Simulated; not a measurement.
## Which form of Li₂S under pressure?

Theory: DFT PBE, scalar-relativistic, plane waves, PAW. All cells share a 420 eV cutoff and Γ-centred k meshes spaced at most about 0.3 Å⁻¹ (2π included). No spin polarisation.

These are static total energies at zero pressure. All cells are relaxed at this level.

| form | space group | conventional cell | V (Å³/atom) | E over A (meV/atom) |
| --- | --- | --- | --- | --- |
| A | Fm-3m (No. 225) | a = 5.706 Å | 15.48 | 0 |
| B | Pnma (No. 62) | a = 6.297 Å, b = 3.808 Å, c = 7.245 Å | 14.48 | 57 |

Question: Estimate the pressure at which B overtakes A in enthalpy, neglecting compression.

Answer: With H = E + PV and fixed volumes, the enthalpies cross at P = ΔE/(V_A − V) for a denser form of volume V). For B: 0.057 eV / 1.00 Å³ = 0.0570 eV/Å³ = 9.1 GPa. (1 eV/Å³ = 160.2 GPa.) The more open form is usually the softer one, so ΔV shrinks under load and the true crossing tends to lie higher; dense phases that weren't computed may step in before it.

Question: How much more entropy per atom would B need to be favoured over A at 300 K and zero pressure?

Answer: ΔS = ΔE/T = 0.057 eV / 300 K, and with k_B = 8.617×10⁻⁵ eV/K that is 2.2 k_B per atom. Vibrational entropies of polymorphs differ by a few tenths of k_B per atom as a rule, so this is out of reach.

Origin: A, reached from a cell as deposited in COD, among other starts; B, reached from a cell as deposited in COD. Shaken at random and relaxed again, A came back.
